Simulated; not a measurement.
## Two-dimensional strain map in CsGeI₃

Theory: DFT LDA, scalar-relativistic, plane waves, PAW. Cutoff 420 eV, Γ-centred 6×6×6 k-points, Gaussian smearing of 0.05 eV. Spin–orbit coupling is left out, which matters for the heavy elements here. No spin polarisation. Energies are free energies at this smearing, counted from the undisturbed cell; pressure is positive in compression.

The starting cell (as given, not relaxed at this level; it stands at -1.4 GPa):

```
CELL_PARAMETERS angstrom
4.17910 2.41280 3.53660
-4.17910 2.41280 3.53660
0.00000 -4.82561 3.53660
ATOMIC_POSITIONS crystal
Cs 0.01000 0.01000 0.01000
Ge 0.53943 0.53943 0.53943
I 0.50693 0.99874 0.50693
I 0.50693 0.50693 0.99874
I 0.99874 0.50693 0.50693
```

The cell is strained by p along both x and y and by q along z, fractional coordinates fixed. Points are written (p, q).

Energy above the undisturbed cell in meV/atom (a dash: not computed):

| p \ q | -0.080 | -0.040 | 0.000 | 0.040 | 0.080 |
| --- | --- | --- | --- | --- | --- |
| -0.080 | 94.2 | 57.0 | 36.8 | 30.2 | 34.2 |
| -0.040 | 12.2 | – | -8.3 | – | 15.8 |
| 0.000 | -8.5 | -10.1 | 0.0 | 18.9 | 44.6 |
| 0.040 | 14.0 | – | – | – | – |
| 0.080 | 67.0 | – | 114.8 | – | 185.9 |

Pressure in GPa:

```csv
p \ q,-0.080,-0.040,0.000,0.040,0.080
-0.080,6.2,4.5,3.2,2.1,1.2
-0.040,2.6,–,0.4,–,-0.9
0.000,0.2,-0.7,-1.4,-1.9,-2.2
0.040,-1.4,–,–,–,–
0.080,-2.5,–,-3.1,–,-3.4
```

Gap on the k-mesh in eV:

| p \ q | -0.080 | -0.040 | 0.000 | 0.040 | 0.080 |
| --- | --- | --- | --- | --- | --- |
| -0.080 | 0.26 | 0.08 | 0.30 | 0.55 | 0.79 |
| -0.040 | 0.08 | – | 0.56 | – | 0.99 |
| 0.000 | 0.37 | 0.59 | 0.79 | 0.98 | 1.16 |
| 0.040 | 0.63 | – | – | – | – |
| 0.080 | 0.85 | – | 1.16 | – | 1.40 |

Time and hardware: 17 of the runs behind this (LDA single point; inputs of 5 atoms) needed 26 to 51 s of wall time each (median 34 s), on one thread of Arm Neoverse V1. Launch command: `dft run input.yaml --threads 1 --pin off --max-ram 2560MiB --backend cpu --events-out ev --progress --plain --runs-dir out`. The hosts were shared, and the program was a development build.
